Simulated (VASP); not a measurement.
# FeNi (Tetrataenite) (P4/mmm) in VASP: a series of runs

One crystal, FeNi (Tetrataenite), is run at these levels: PBE; tasks: single point.

Everything below comes from runs of VASP 6.6.1. Logs are shortened: lines on timing, memory, paths and dates and some standing lists are left out, and cuts for length are marked.

### Step 1. The crystal as given

It takes space group P4/mmm (No. 123, tetragonal). The conventional cell has a = 2.533 Å, b = 2.533 Å, c = 3.582 Å, α = 90.00°, β = 90.00°, γ = 90.00°. Ni (site symmetry 4/mmm) is surrounded by 8 Fe at 2.53 Å and 4 Ni at 2.53 Å. Fe (site symmetry 4/mmm) is surrounded by 8 Ni at 2.53 Å and 4 Fe at 2.53 Å.

### Step 2. Single point, PBE, collinear spin, ferromagnetic start

File INCAR:

```
SYSTEM = FeNi
PREC = Accurate
ENCUT = 400
EDIFF = 1E-6
ISMEAR = 0
SIGMA = 0.15
LREAL = .False.
LASPH = .True.
NELM = 100
ALGO = Normal
ISIF = 2
LWAVE = .False.
LCHARG = .False.
ISPIN = 2
MAGMOM = 1 3
LORBIT = 11
LMAXMIX = 4
GGA = PE
NBANDS = 20
ADDGRID = .False.
```

File KPOINTS:

```
Automatic mesh
0
Gamma
  8 8 6
  0 0 0
```

File POSCAR:

```
FeNi
1.0
    2.5330000000      0.0000000000      0.0000000000
    0.0000000000      2.5330000000      0.0000000000
    0.0000000000      0.0000000000      3.5820000000
Ni Fe
1 1
Direct
    0.5000000000      0.5000000000      0.5000000000
    0.0000000000      0.0000000000      0.0000000000
```

Potentials or basis: VASP PAW PBE potentials, release 64 (Ni, Fe).

Started as:

```sh
cat potpaw_PBE.64/Ni/POTCAR potpaw_PBE.64/Fe/POTCAR > POTCAR
mpirun -np 1 vasp_std > vasp.out
```

OUTCAR:

```text
SYSTEM = FeNi
   PREC = Accurate
   ENCUT = 400
   EDIFF = 1E-6
   ISMEAR = 0
   LREAL = .False.
   LASPH = .True.
   NELM = 100
   ISIF = 2
   ISPIN = 2
   LORBIT = 11
   GGA = PE

 Found     60 irreducible k-points:

 Following reciprocal coordinates:
            Coordinates               Weight
  0.000000  0.000000  0.000000      1.000000
  0.125000  0.000000  0.000000      4.000000
  0.250000  0.000000  0.000000      4.000000
  0.375000  0.000000  0.000000      4.000000
  0.500000  0.000000  0.000000      2.000000
  0.125000  0.125000  0.000000      4.000000
   k-points           NKPTS =     60   k-points in BZ     NKDIM =     60   number of bands    NBANDS=     20
   number of dos      NEDOS =    301   number of ions     NIONS =      2
   total plane-waves  NPLWV =   7776
   dimension x,y,z NGX =    18 NGY =   18 NGZ =   24
   dimension x,y,z NGXF=    36 NGYF=   36 NGZF=   48
   ions per type =               1   1
   NGX,Y,Z   is equivalent  to a cutoff of  11.81, 11.81, 11.14 a.u.
   NGXF,Y,Z  is equivalent  to a cutoff of  23.63, 23.63, 22.28 a.u.
 SYSTEM =  FeNi
   PREC   = accura    normal or accurate (medium, high low for compatibility)
   ISTART =      0    job   : 0-new  1-cont  2-samecut
   ICHARG =      2    charge: 1-file 2-atom 10-const
   ISPIN  =      2    spin polarized calculation?
   LNONCOLLINEAR =      F non collinear calculations
   LSORBIT =      F    spin-orbit coupling
   LASPH  =      T    aspherical Exc in radial PAW
   ENCUT  =  400.0 eV  29.40 Ry    5.42 a.u.   4.13  4.13  5.84*2*pi/ulx,y,z
   NELM   =    100;   NELMIN=  2; NELMDL= -5     # of ELM steps
   EDIFF  = 0.1E-05   stopping-criterion for ELM
[... 12 lines left out ...]
   EMIN   =  10.00;   EMAX   =-10.00  energy-range for DOS
   EFERMI =   0.00;   METHOD = LEGACY
   ISMEAR =     0;   SIGMA  =   0.15  broadening in eV -4-tet -1-fermi 0-gaus
   EFERMI_NEDOS =   21; number of points for ismear=-14 and -15
   IALGO  =     38    algorithm
[... 12 lines left out ...]
   LRPA    =     F    only Hartree local field effects (RPA)
 spin polarized calculation
 Gauss-broadening in eV      SIGMA  =   0.15
  energy-cutoff  :      400.00
  volume of cell :       22.98
 maximum number of plane-waves:       444
 NGX is ok and might be reduce to    18
   NGX =  9   NGY =  9   NGZ = 11

 number of electron      18.0000001 magnetization       3.3504870

 Free energy of the ion-electron system (eV)
  ---------------------------------------------------
  ext. energy  EPLUGINS =         0.00000000
  ---------------------------------------------------
  free energy    TOTEN  =       -13.85577184 eV

  energy without entropy =      -13.84196844  energy(sigma->0) =      -13.84887014

 E-fermi :   7.3004     XC(G=0): -12.9892

 val. band max:        7.2655494841   @ k =   0.3750   0.3750   0.0000
 cond. band min:       7.3410881576   @ k =   0.2500   0.2500   0.1667
 fundamental gap:      0.0755386735
 Fermi energy:         7.3004293583

 spin component 1

 k-point     1 :       0.0000    0.0000    0.0000
  band No.  band energies     occupation
      1      -1.3611      1.00000
      2       2.3590      1.00000
      3       3.0029      1.00000
      4       4.7947      1.00000
      5       4.7947      1.00000
      6       4.8277      1.00000
      7       5.7586      1.00000
      8       5.8720      1.00000
      9       6.6323      1.00000
     10       6.8385      0.99999
     11       6.8385      0.99999
     12       9.7323      0.00000
     13      16.4195      0.00000
     14      21.6691      0.00000
     15      21.6691      0.00000
     16      26.5249      0.00000
     17      29.9806      0.00000
     18      29.9999      0.00000
     19      33.8874      0.00000
     20      33.9174      0.00000

 k-point     2 :       0.1250    0.0000    0.0000
  band No.  band energies     occupation
      1      -0.9665      1.00000
      2       2.5616      1.00000
      3       3.1472      1.00000
      4       4.6734      1.00000
      5       4.8800      1.00000
      6       4.9282      1.00000
      7       5.7770      1.00000
      8       5.7779      1.00000
      9       6.1539      1.00000
     10       6.4669      1.00000
     11       6.7710      1.00000
     12      10.8137      0.00000
     13      16.4891      0.00000
     14      18.8218      0.00000
     15      22.2706      0.00000
     16      27.6363      0.00000
     17      28.8086      0.00000
     18      30.5332      0.00000
     19      32.4625      0.00000
     20      32.6409      0.00000

 k-point     3 :       0.2500    0.0000    0.0000
  band No.  band energies     occupation
      1       0.1495      1.00000
      2       3.0594      1.00000
      3       3.5023      1.00000
      4       4.3774      1.00000
      5       5.0196      1.00000
      6       5.1214      1.00000
      7       5.1952      1.00000
      8       5.5548      1.00000
      9       6.0186      1.00000
     10       6.0952      1.00000
     11       6.5740      1.00000
     12      12.9741      0.00000
     13      14.4798      0.00000
     14      17.1246      0.00000
     15      23.9500      0.00000
     16      25.4858      0.00000
     17      26.3464      0.00000
     18      28.2020      0.00000
     19      33.4574      0.00000
     20      34.7632      0.00000

 k-point     4 :       0.3750    0.0000    0.0000
  band No.  band energies     occupation
      1       1.7321      1.00000
      2       3.5999      1.00000
      3       3.7725      1.00000
      4       4.0610      1.00000
      5       4.5850      1.00000
      6       4.8040      1.00000
      7       5.3340      1.00000
      8       5.4731      1.00000
      9       5.7581      1.00000
     10       6.2659      1.00000
     11       6.7766      1.00000
     12      10.9153      0.00000
     13      15.6102      0.00000
     14      18.0728      0.00000
     15      21.9298      0.00000
     16      22.7728      0.00000
     17      26.4529      0.00000
     18      28.8782      0.00000
     19      32.1936      0.00000
     20      33.1006      0.00000

 k-point     5 :       0.5000    0.0000    0.0000
  band No.  band energies     occupation
      1       3.1047      1.00000
      2       3.2084      1.00000
      3       3.9192      1.00000
      4       4.1198      1.00000
      5       4.3916      1.00000
      6       4.4963      1.00000
      7       5.2423      1.00000
      8       5.6281      1.00000
      9       5.8290      1.00000
     10       5.9284      1.00000
     11       8.0199      0.00000
     12       8.5432      0.00000
     13      18.6049      0.00000
     14      18.6157      0.00000
     15      19.5520      0.00000
     16      20.3600      0.00000
     17      29.3285      0.00000
     18      29.8212      0.00000
     19      29.9206      0.00000
     20      30.3919      0.00000

 k-point     6 :       0.1250    0.1250    0.0000
  band No.  band energies     occupation
      1      -0.5819      1.00000
      2       2.7425      1.00000
      3       3.3015      1.00000
      4       4.5071      1.00000
      5       5.0051      1.00000
      6       5.0572      1.00000
      7       5.5700      1.00000
      8       5.6319      1.00000
      9       5.8912      1.00000
     10       6.3091      1.00000
     11       6.8390      0.99999
     12      11.6019      0.00000
     13      16.6041      0.00000
     14      18.7868      0.00000
     15      19.8269      0.00000
     16      28.8583      0.00000
     17      30.2354      0.00000
     18      30.2367      0.00000
     19      30.3068      0.00000
     20      31.2208      0.00000

 [... further k-points ...]

 spin component 2

 k-point     1 :       0.0000    0.0000    0.0000
  band No.  band energies     occupation
      1      -1.2619      1.00000
      2       3.5332      1.00000
      3       4.2218      1.00000
      4       6.0622      1.00000
      5       6.0622      1.00000
      6       6.5070      1.00000
      7       6.9080      0.99989
      8       7.7386      0.00002
      9       9.0105      0.00000
     10       9.0106      0.00000
     11       9.4195      0.00000
     12       9.8452      0.00000
     13      17.4298      0.00000
     14      21.8983      0.00000
     15      21.8983      0.00000
     16      26.9971      0.00000
     17      29.7371      0.00000
     18      30.5073      0.00000
     19      34.1554      0.00000
     20      34.1663      0.00000

 k-point     2 :       0.1250    0.0000    0.0000
  band No.  band energies     occupation
      1      -0.8659      1.00000
      2       3.7521      1.00000
      3       4.3492      1.00000
      4       5.8915      1.00000
      5       6.1336      1.00000
      6       6.6226      1.00000
      7       6.7981      1.00000
      8       7.7678      0.00001
      9       7.8714      0.00000
     10       8.9593      0.00000
     11       9.2155      0.00000
     12      11.3978      0.00000
     13      17.4550      0.00000
     14      19.2041      0.00000
     15      22.5356      0.00000
     16      28.0365      0.00000
     17      28.8474      0.00000
     18      30.8007      0.00000
     19      32.8685      0.00000
     20      32.9008      0.00000

 k-point     3 :       0.2500    0.0000    0.0000
  band No.  band energies     occupation
      1       0.2658      1.00000
      2       4.3006      1.00000
      3       4.6257      1.00000
      4       5.4910      1.00000
      5       6.3209      1.00000
      6       6.5419      1.00000
      7       6.7581      1.00000
      8       6.8295      1.00000
      9       7.9959      0.00000
     10       8.7639      0.00000
     11       8.8224      0.00000
     12      13.6663      0.00000
     13      15.1399      0.00000
     14      17.9120      0.00000
     15      24.2858      0.00000
     16      25.8765      0.00000
     17      26.6623      0.00000
     18      28.5481      0.00000
     19      33.5111      0.00000
     20      34.8173      0.00000

 k-point     4 :       0.3750    0.0000    0.0000
  band No.  band energies     occupation
      1       1.9333      1.00000
      2       4.6247      1.00000
      3       4.9393      1.00000
      4       5.1115      1.00000
      5       6.2010      1.00000
      6       6.2968      1.00000
      7       6.5348      1.00000
      8       6.6204      1.00000
      9       8.3575      0.00000
     10       8.5094      0.00000
     11       8.6579      0.00000
     12      12.0563      0.00000
     13      16.2919      0.00000
     14      18.6742      0.00000
     15      22.4720      0.00000
     16      23.2254      0.00000
     17      26.8443      0.00000
     18      29.0963      0.00000
     19      32.2621      0.00000
     20      33.4890      0.00000

 k-point     5 :       0.5000    0.0000    0.0000
  band No.  band energies     occupation
      1       3.4798      1.00000
      2       3.8688      1.00000
      3       4.9621      1.00000
      4       5.2720      1.00000
      5       5.9893      1.00000
      6       6.1983      1.00000
      7       6.4644      1.00000
      8       6.6351      1.00000
      9       8.1999      0.00000
     10       8.5784      0.00000
     11       8.8490      0.00000
     12      10.7496      0.00000
     13      19.1696      0.00000
     14      19.3098      0.00000
     15      19.7856      0.00000
     16      21.1426      0.00000
     17      29.6925      0.00000
     18      29.9892      0.00000
     19      30.2978      0.00000
     20      30.5606      0.00000

 k-point     6 :       0.1250    0.1250    0.0000
  band No.  band energies     occupation
      1      -0.4784      1.00000
      2       3.9419      1.00000
      3       4.4933      1.00000
      4       5.7782      1.00000
      5       6.0465      1.00000
      6       6.6640      1.00000
      7       6.7704      1.00000
      8       7.4982      0.03111
      9       7.8073      0.00000
     10       8.9494      0.00000
     11       9.0093      0.00000
     12      12.2467      0.00000
     13      17.5349      0.00000
     14      19.2057      0.00000
     15      20.2108      0.00000
     16      28.8790      0.00000
     17      30.5040      0.00000
     18      30.6787      0.00000
     19      30.7484      0.00000
     20      31.2495      0.00000

 [... further k-points ...]
[... 5 lines left out ...]
  --------------------------------------------------------------------------------------
  -------------------------------------------------------------------------------------
  Total       -0.4319399     -0.4319399     -0.3965882      0.0000000      0.0000000      0.0000000
  in kB      -30.1118876    -30.1118876    -27.6474086      0.0000000      0.0000000      0.0000000
  external PRESSURE =     -29.2903946 kB  Pullay stress =       0.0000000 kB

 VOLUME and BASIS-vectors are now :
 -----------------------------------------------------------------------------
  energy-cutoff  :      400.00
  volume of cell :       22.98
      direct lattice vectors                 reciprocal lattice vectors
     2.533000000  0.000000000  0.000000000     0.394788788  0.000000000  0.000000000
     0.000000000  2.533000000  0.000000000     0.000000000  0.394788788  0.000000000
     0.000000000  0.000000000  3.582000000     0.000000000  0.000000000  0.279173646

 POSITION                                       TOTAL-FORCE (eV/Angst)
 -----------------------------------------------------------------------------------
      1.26650      1.26650      1.79100         0.000000      0.000000      0.000000
      0.00000      0.00000      0.00000         0.000000      0.000000      0.000000
 -----------------------------------------------------------------------------------
    total drift:                                0.000000     -0.000000     -0.000000

  FREE ENERGIE OF THE ION-ELECTRON SYSTEM (eV)
  ---------------------------------------------------
  free  energy   TOTEN  =       -13.8557718355 eV

  energy  without entropy=      -13.8419684438  energy(sigma->0) =      -13.84887014

 total charge

# of ion       s       p       d       tot
------------------------------------------
    1        0.508   0.514   8.300   9.322
    2        0.467   0.490   6.167   7.123
--------------------------------------------------
tot          0.975   1.004  14.467  16.445

 magnetization (x)

# of ion       s       p       d       tot
------------------------------------------
    1       -0.027  -0.060   0.743   0.656
    2        0.003  -0.017   2.719   2.704
--------------------------------------------------
tot         -0.025  -0.077   3.462   3.360
```

Wall time 18 s (1 thread of Intel Xeon 6975P-C (Granite Rapids), shared host); peak memory 0.15 GiB.

These settings aren't checked as converged: the numbers below hold their error.

What came out:

- Free energy: -13.8558 eV
- Pressure: -2.9 GPa
- Band gap on the k mesh: none (metal or under the smearing width)
- Net moment: 3.35 μB per cell
- Site moments: Ni +0.66; Fe +2.70 μB
- Valence electrons inside the program's atomic spheres: Ni 9.32; Fe 7.12

### Step 3. Single point, PBE, collinear spin, ferromagnetic start

INCAR is that of step 2.

KPOINTS is that of step 2.

File POSCAR:

```
FeNi
1.0
    2.5330000000      0.0000000000      0.0000000000
    0.0000000000      2.5330000000      0.0000000000
    0.0000000000      0.0000000000      3.5820000000
Ni Fe
1 1
Direct
    0.5339710000      0.5117440000      0.5320560000
   -0.0338950000     -0.0032900000      0.0206200000
```

Potentials or basis: VASP PAW PBE potentials, release 64 (Ni, Fe).

Started as:

```sh
cat potpaw_PBE.64/Ni/POTCAR potpaw_PBE.64/Fe/POTCAR > POTCAR
mpirun -np 1 vasp_std > vasp.out
```

It took 50 s on 1 thread of Intel Xeon 6975P-C (Granite Rapids), shared host; peak memory 0.21 GiB.

These settings aren't checked as converged: the numbers below hold their error.

What came out:

```
Free energy                                           : -13.7833 eV
Pressure                                              : -1.4 GPa
Largest force                                         : 0.816 eV/Å
Band gap on the k mesh                                : none (metal or under the smearing width)
Net moment                                            : 3.34 μB per cell
Site moments                                          : Ni +0.66; Fe +2.69 μB
Valence electrons inside the program's atomic spheres : Ni 9.33; Fe 7.14
```

### Step 4. Single point, PBE, collinear spin, ferromagnetic start

INCAR, as its differences from that of step 3:

```diff
@@ -2,3 +2,3 @@
 PREC = Accurate
-ENCUT = 400
+ENCUT = 460
 EDIFF = 1E-6
```

KPOINTS is that of step 3.

File POSCAR:

```
FeNi
1.0
    2.5330000000      0.0000000000      0.0000000000
    0.0000000000      2.5330000000      0.0000000000
    0.0000000000      0.0000000000      3.5820000000
Ni Fe
1 1
Direct
    0.5000000000      0.5000000000      0.5000000000
    0.0000000000      0.0000000000      0.0000000000
```

Started as:

```sh
cat potpaw_PBE.64/Ni/POTCAR potpaw_PBE.64/Fe/POTCAR > POTCAR
mpirun -np 1 vasp_std > vasp.out
```

It took 24 s on 1 thread of Intel Xeon 6975P-C (Granite Rapids), shared host; peak memory 0.16 GiB.

These settings aren't checked as converged: the numbers below hold their error.

Results:

```
Free energy                                           : -13.8544 eV
Pressure                                              : -2.5 GPa
Band gap on the k mesh                                : none (metal or under the smearing width)
Net moment                                            : 3.35 μB per cell
Site moments                                          : Ni +0.66; Fe +2.70 μB
Valence electrons inside the program's atomic spheres : Ni 9.32; Fe 7.12
```
